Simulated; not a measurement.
## Relaxing ZrS

Theory: DFT PBE, scalar-relativistic, plane waves, PAW. Run with 420 eV cutoff, 12×12×8 k-mesh, Gaussian smearing of 0.10 eV, no spin polarisation.

What was changed: biaxial strain in the a-b plane, c and atoms relaxed: +2.0 %.

Input:

```yaml
crystal:
  lattice:
    - [2.6665453024, 2.6665453024, 0.0]
    - [-2.6665453024, 2.6665453024, 0.0]
    - [0.0, 0.0, 5.1657779584]
  atoms:
    - { symbol: Zr, position: [0.0, 0.0, 0.0] }
    - { symbol: Zr, position: [0.5, 0.5, 0.5] }
    - { symbol: S, position: [0.5, 0.5, 0.0] }
    - { symbol: S, position: [0.0, 0.0, 0.5] }
basis:
  ecutwfc: 420
kpoints:
  mp_grid: { grid: [12, 12, 8] }
hamiltonian:
  xc: pbe
scf:
  occupations: { method: gaussian, width: 0.1 }
output:
  forces: true
  stress: true
  eigenvalues: true
relax:
  adjacent_minimum: "off"
  f_tol: 0.008
  max_steps: 40
  cell: { stress_tol: 0.015, fix: [a, b, gamma] }
```

F is the free energy. Steps run on the plane waves of an earlier cell, but the last one, and at times one on the way, on a freshly chosen basis, so a repeated geometry can differ a little in energy. The held parts of the cell keep their stress, so P needn't end at zero.

Steps:

```csv
step,F − F(1) (eV),largest force component (eV/Å),V (Å³/atom),P (GPa)
1,0.0000,0.000,18.366,-3.17
2,-0.0022,0.000,18.496,-4.13
3,-0.0024,0.000,18.469,-3.94
4,-0.0024,0.000,18.468,-3.93
5,-0.0024,0.000,18.468,-3.93
```

Relaxed structure:

```yaml
crystal:
  lattice:
    - [2.66655, 2.66655, 0.00000]
    - [-2.66655, 2.66655, 0.00000]
    - [0.00000, 0.00000, 5.19467]
  atoms:
    - { symbol: Zr, position: [0.00000, 0.00000, 0.00000] }
    - { symbol: Zr, position: [0.50000, 0.50000, 0.50000] }
    - { symbol: S, position: [0.50000, 0.50000, 0.00000] }
    - { symbol: S, position: [0.00000, 0.00000, 0.50000] }
```

The structure is tetragonal, space group I4/mmm (No. 139). Conventional cell: a = 3.771 Å, b = 3.771 Å, c = 5.195 Å, α = 90.00°, β = 90.00°, γ = 90.00°. Zr (site symmetry 4/mmm) is surrounded by 6 S at 2.60 to 2.67 Å. S (site symmetry 4/mmm) is surrounded by 6 Zr at 2.60 to 2.67 Å.

The run converged. The run took about 50 core-seconds.